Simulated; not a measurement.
CuAu: the effect of functional

Crystal: CuAu.

```
Au Cu
1.0
     2.81075    0.00000    0.00000
     0.00000    2.81075    0.00000
     0.00000    0.00000    3.68500
Au Cu
1 1
Direct
  0.00000 0.00000 0.00000
  0.50000 0.50000 0.50000
```

Alike in all runs:

| Quantity | Value |
| --- | --- |
| Program | unnamed code |
| Task | band structure |
| Potentials or basis | all-electron LAPW, scalar-relativistic |
| Basis error allowed | 0.001 eV/atom |
| k mesh | 9 × 9 × 7 |
| Occupations | fermi-dirac, width 0.05 eV |
| Spin | no spin polarisation |

| functional | cutoff | pressure (GPa) |
| --- | --- | --- |
| PBEsol | 271 eV (chosen from the basis error) | -4.0 |
| LDA | 272 eV (chosen from the basis error) | -9.2 |
| r2SCAN | 271 eV (chosen from the basis error) | ? |

Q: What does the run with functional r2SCAN give?

A: Pressure -0.4 GPa.

Runs at the PBE level aren't shown here.

Time and hardware: 3 timed runs behind this (inputs of 2 atoms) took 35 to 42 s of wall time each, on one thread of Arm Neoverse V1. The hosts were shared with other jobs. The program was a development build.
